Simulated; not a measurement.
# MgTe: response to strain, part 2 of 2

MgTe is deformed so: zz strain of +1 %. What stress and forces result, by LAPW, PAW and all-electron datasets made for the crystal?

DFT PBE; a database cell (COD). «Crystal datasets» are all-electron PAW datasets made for this crystal.

### 5 All-electron PAW on datasets made for the crystal

File input.yaml:

```yaml
crystal:
  lattice:
    - [4.5400020208, 0.0, 0.0]
    - [-2.2700010104, 3.9317570832, 0.0]
    - [0.0, 0.0, 7.46895]
  atoms:
    - { symbol: Mg, position: [0.3333333333, 0.6666666667, 0.0] }
    - { symbol: Mg, position: [0.6666666667, 0.3333333333, 0.5] }
    - { symbol: Te, position: [0.3333333333, 0.6666666667, 0.37] }
    - { symbol: Te, position: [0.6666666667, 0.3333333333, 0.87] }
kpoints:
  mp_grid: { grid: [9, 9, 5] }
scf:
  occupations: { method: fermi_dirac, width: 0.03 }
hamiltonian:
  xc: pbe
  pseudopotentials: { kind: all_electron, datasets: crystal }
output:
  forces: true
  stress: true
  eigenvalues: true
  efg: { contact_densities: true }
```

Command:

```sh
$ dft run input.yaml --threads 1 --pin off --max-ram 6144MiB --backend cpu --events-out ev --progress --plain --runs-dir out
```

Standard output:

```text
hamiltonian.pseudopotentials.datasets: crystal makes datasets for this crystal and solves the spheres of its atoms anew in each pass: cutoff 220.0 eV, the density's 880.0 eV; for an error of 0.50 meV an atom under PBE, 2.0 meV for the cell; an energy difference from a run of another recipe may be off by several times the error for the cell, under r2SCAN by more, where some 0.1 meV an atom stays at smaller errors; Mg in spheres of 1.376 Å, 10 of its electrons in bands; Te in spheres of 1.376 Å, 16 of its electrons in bands
Te: output.efg is read without spin–orbit coupling, which moves field gradients at and beside such atoms by some per cent and up to a factor of two; PAW files take it under magnetization.noncollinear and magnetization.spin_orbit
Engine: dft
Pseudopotentials: kind: all_electron
Pseudopotential: Mg, paw, valence charge 10, recommended cutoff 220 eV (normal), Koelling and Harmon's equation, gaussian nucleus
Pseudopotential: Te, paw, valence charge 16, recommended cutoff 220 eV (normal), Koelling and Harmon's equation, gaussian nucleus
Functional definition: PBE
  parameter kappa = 0.804
  parameter beta = 0.06672455060314922
  exchange = pbe_x(kappa = kappa, mu = beta*pi^2/3)
  correlation = pbe_c(beta = beta)
Crystal: 4 atoms, lattice volume = 133.322 Å³
Basis set: ecut = 220 eV, 1003 PW (Γ), exchange–correlation on 48×48×80 points (8 copies of the dense FFT grid, shifted against one another)
Bands: 32, of which v1, the nominal top of the filled ones, is band 26 counted from 1 (25 counted from 0)
Symmetry: 12 space group operations
Space group: P63mc (ITA 186), of the structure as read, at distance tolerance 5.1e-5 Å
k-points: 36 of 405 (time reversal used)
Non-local potential: Mg, projectors of the file, l = 0: 3, l = 1: 3
Non-local potential: Te, projectors of the file, l = 0: 1, l = 1: 1, l = 2: 2
PAW form: soft (Blöchl's): semilocal exchange-correlation on the pseudo side does not see the compensation charge
PAW one-centre angular grid: Mg, 110 points (default); XC on its mesh's 2015 points in the sphere
PAW one-centre angular grid: Te, 590 points (default); XC on its mesh's 1857 points in the sphere
Initial density: superposition of atomic densities (neutral atoms: chi_scale 0, normalization atom)
Initial wavefunctions: pseudopotential atomic-orbital guess
Functional: x = pbe(κ = 0.804, μ = 0.2195149727645171), c = pbe(β = 0.06672455060314922)
iter 1 solved again at ethr=2.92e-3 eV; its pass at ethr=1.00e-1 eV (dr2=1.52e0 eV) is discarded
SCF iter   1: F=—  HF=-380675.307355 eV  |F-HF|=—  |Δ(HF+E_count)|=         —  Δρ=2.46e-2  dr2=1.48e0  ethr=2.92e-3  ⟨swp⟩=3.8  Hψ=6299  notcnv=0
preconditioner: auto → Resta (q_TF=auto, 2.332 Å⁻¹)  ε∞=3.1  [insulator: Δε(μ)=2.724 eV  Ē_g=8.910 eV  σ=0.030 eV  W_gap=1.00  n_scr=34 (ndim 8)  ℏωp=12.9 eV  f_vac=0.043  D(μ)=0.00/eV (n_scr^D=0)  ε∞_Penn≈3.1]
SCF iter   2: F=—  HF=-380675.021251 eV  |F-HF|=—  |Δ(HF+E_count)|=   2.86e-1  Δρ=1.33e-2  dr2=3.72e-1  ethr=2.84e-3  ⟨swp⟩=3.0  Hψ=2597  notcnv=0  defer=1
iter 3 solved again at ethr=4.00e-5 eV; its pass at ethr=7.15e-4 eV (dr2=2.08e-2 eV) is discarded
SCF iter   3: F=—  HF=-380675.000589 eV  |F-HF|=—  |Δ(HF+E_count)|=   2.07e-2  Δρ=3.73e-3  dr2=1.98e-2  ethr=4.00e-5  ⟨swp⟩=3.9  Hψ=5919  notcnv=0  defer=5
SCF iter   4: F=—  HF=-380675.007695 eV  |F-HF|=—  |Δ(HF+E_count)|=   7.11e-3  Δρ=1.72e-3  dr2=4.26e-3  ethr=3.80e-5  ⟨swp⟩=3.0  Hψ=2349  notcnv=0  defer=9
SCF iter   5: F=—  HF=-380675.011563 eV  |F-HF|=—  |Δ(HF+E_count)|=   3.87e-3  Δρ=2.43e-4  dr2=1.24e-4  ethr=8.19e-6  ⟨swp⟩=3.7  Hψ=2730  notcnv=0  defer=1
SCF iter   6: F=—  HF=-380675.011891 eV  |F-HF|=—  |Δ(HF+E_count)|=   3.28e-4  Δρ=7.96e-5  dr2=1.70e-5  ethr=2.38e-7  ⟨swp⟩=3.2  Hψ=2765  notcnv=0  defer=1
SCF iter   7: F=—  HF=-380675.011928 eV  |F-HF|=—  |Δ(HF+E_count)|=   3.70e-5  Δρ=3.41e-5  dr2=2.76e-6  ethr=3.27e-8  ⟨swp⟩=3.2  Hψ=2540  notcnv=0  defer=1
SCF iter   8: F=—  HF=-380675.011936 eV  |F-HF|=—  |Δ(HF+E_count)|=   7.59e-6  Δρ=1.13e-5  dr2=3.81e-7  ethr=5.30e-9  ⟨swp⟩=3.3  Hψ=2611  notcnv=0  defer=1
SCF iter   9: F=-380675.011937 eV  HF=-380675.011936 eV  |F-HF|=5.50e-8  |Δ(HF+E_count)|=   9.04e-7  Δρ=4.38e-6  dr2=4.91e-8  ethr=7.33e-10  ⟨swp⟩=3.3  Hψ=2686  notcnv=0  defer=1
SCF 1 converged in 9 iterations: F = -380675.011935 eV  dr2 = 4.91e-8
  Residual-converged pass: ⟨swp⟩=3.9  Hψ=3082  notcnv=0  max |occ|·‖R‖ = 6.6e-6 eV (tolerance 6.7e-6 eV)  dr2=5.05e-8  dr2_onsite=9.57e-8  max |Δocc| = 0.0e0
SCF converged after 9 iterations
Free energy (F): -380675.011935 eV
Harris-Foulkes:  -380675.011935 eV  (|F-HF|=5.50e-8)
Internal energy: -380675.011935 eV  (E = F + TS)
E sigma→0 (E₀):  -380675.011935 eV
Past the cutoff: the bands carry plane waves up to 1.75 times it, of which those up to 1.5 times it add -0.000330 eV an atom, each by itself; the spheres take 0.000739 eV an atom off the energy for waves past 1.75 times it
By the cutoff:   a pressure is off by up to 0.008 GPa (1.2 times the spheres' own share and the shells' term, over an atom's volume, and 0.004 GPa: a bound that held against runs at twice the plane waves)
Past the cutoffs: a stress includes 0.0026 GPa for waves and charges beyond them, in addition to the slope of what the spheres take
In the spheres:  the bands' charges fall short by 1.4e-6 e at most (sound up to 1e-3)
Fermi energy:    6.677253 eV
--- Per-component energies (eV) ---
  The terms above E_closure are by the made datasets' own strengths, without shells solved beside the bands.
--- Forces (eV/Å), atoms counted from 1 ---
  atom   1  Mg     0.00000000     0.00000000    -0.14070714
  atom   2  Mg     0.00000000     0.00000000    -0.14070714
  atom   3  Te     0.00000000     0.00000000     0.14068778
  atom   4  Te    -0.00000000     0.00000000     0.14068778
  max |Σ_I F_I| component: 3.87e-5 eV/Å
--- Stress (GPa, compression-positive) ---
        1.104702       0.000000      -0.000000
        0.000000       1.104702       0.000000
       -0.000000       0.000000       1.505266
  P = ⅓ Tr σ = 1.2382 GPa (12.382 kbar)
--- PAW observables at the nuclei: V_zz in 10²¹ V/m², potentials from the cell's mean, atoms counted from 1 ---
  atom   1  Mg V_zz =    -0.179536   η = 0.0000   by run symmetry: allowed
            electrostatic potential = -1099.406070 V   contact ρ = 7803.168475 e/Å³
  atom   2  Mg V_zz =    -0.179536   η = 0.0000   by run symmetry: allowed
            electrostatic potential = -1099.406070 V   contact ρ = 7803.168475 e/Å³
  atom   3  Te V_zz =    +1.250622   η = 0.0000   by run symmetry: allowed
            electrostatic potential = -8643.954345 V   contact ρ = 1468539.956115 e/Å³
  atom   4  Te V_zz =    +1.250622   η = 0.0000   by run symmetry: allowed
            electrostatic potential = -8643.954345 V   contact ρ = 1468539.956115 e/Å³
--- Band table (eV; the first three rows and the last of 36) ---
  k-point 0: bands = ["-69.7027", "-69.7027", "-36.4598", "-36.4598", "-36.4598", "-36.4598", "-36.4574", "-36.4573", "-29.7188", "-29.7185", "-29.7144", "-29.7144", "-29.7142", "-29.7142", "-29.7064", "-29.7064", "-29.7061", "-29.7061", "-4.8737", "-4.2681", "2.0543", "4.9441", "4.9441", "5.2930", "5.4175", "5.4175", "7.8924", "8.4847", "10.7376"]
  k-point 1: bands = ["-69.7027", "-69.7027", "-36.4598", "-36.4598", "-36.4598", "-36.4598", "-36.4574", "-36.4573", "-29.7188", "-29.7186", "-29.7143", "-29.7143", "-29.7142", "-29.7142", "-29.7063", "-29.7063", "-29.7061", "-29.7061", "-4.8240", "-4.3362", "2.2742", "4.7442", "4.9851", "4.9851", "5.3675", "5.3675", "8.4076", "8.5803", "10.7553"]
  k-point 2: bands = ["-69.7027", "-69.7027", "-36.4598", "-36.4598", "-36.4598", "-36.4598", "-36.4574", "-36.4574", "-29.7187", "-29.7186", "-29.7143", "-29.7143", "-29.7143", "-29.7143", "-29.7063", "-29.7063", "-29.7062", "-29.7062", "-4.6873", "-4.5022", "2.8854", "3.7711", "5.0962", "5.0962", "5.2419", "5.2419", "8.8239", "8.9555", "10.8752"]
  k-point 35: bands = ["-69.7027", "-69.7027", "-36.4599", "-36.4599", "-36.4598", "-36.4598", "-36.4574", "-36.4574", "-29.7183", "-29.7183", "-29.7145", "-29.7145", "-29.7143", "-29.7142", "-29.7061", "-29.7060", "-29.7060", "-29.7060", "-4.1064", "-4.1064", "2.4572", "2.4572", "3.3091", "3.6012", "4.6316", "4.6316", "9.3777", "9.3777", "9.9640"]
```

Run time: 31 s. Hardware: 1 thread of Arm Neoverse V2, shared host; peak memory 0.73 GiB.

Read from it: pressure 1.24 GPa; gap on the k mesh 2.47 eV (an odd mesh misses the zone boundary); largest force 0.141 eV/Å; Vzz Mg1 -0.18 (η = 0.00), Te3 1.25 (η = 0.00) (10²¹ V/m²).

### 6 Side by side

Stress (GPa, compression positive):

```tsv
method	xx	yy	zz	yz	xz	xy
LAPW	1.11	1.11	1.51	0.00	0.00	0.00
PAW	1.10	1.10	1.50	0.00	0.00	0.00
crystal datasets	1.10	1.10	1.51	0.00	0.00	0.00
```

Forces (eV/Å):

```tsv
atom	LAPW x	LAPW y	LAPW z	PAW x	PAW y	PAW z	crystal datasets x	crystal datasets y	crystal datasets z
Mg1	0.000	0.000	-0.141	0.000	0.000	-0.141	0.000	0.000	-0.141
Mg2	0.000	0.000	-0.141	0.000	0.000	-0.141	0.000	0.000	-0.141
Te3	0.000	0.000	0.141	0.000	0.000	0.141	0.000	0.000	0.141
Te4	0.000	0.000	0.141	0.000	0.000	0.141	0.000	0.000	0.141
```

```
          method  pressure (GPa)  gap on the k mesh (eV)  largest force (eV/Å)  Vzz Mg1 (10²¹ V/m²)  Vzz Te3 (10²¹ V/m²)  SCF cycles, all passes
            LAPW            1.24                    2.47                 0.141                    –                    –                       9
             PAW            1.24                    2.48                 0.141                -0.17                 1.27                       6
crystal datasets            1.24                    2.47                 0.141                -0.18                 1.25                       9
```

### 7 What came out

What follows sums up all 2 parts.

| quantity | value |
| --- | --- |
| pressure | LAPW 1.24, PAW 1.24, crystal datasets 1.24 GPa |
| largest shear or deviatoric stress (LAPW) | 0.27 GPa |

In words: The largest part of the stress beyond the pressure is 0.27 GPa in size, in the zz component; the atoms are carried along and not relaxed. No run of the undeformed cell stands beside it, so the pressure holds what the given cell had before the change. PAW: stress within 0.01 GPa of LAPW, forces within 1 meV/Å. Crystal datasets: stress within 0.01 GPa of LAPW, forces within 1 meV/Å. Spin-orbit coupling is left out, though the cell holds Te; in elements this heavy it can shift bands and gaps by tenths of an eV.

These are semilocal Kohn-Sham gaps, which aren't the measured quantity. Such gaps usually fall short of the measured ones; spin-orbit coupling, left out here, narrows gaps with Te, so the two errors partly cancel.
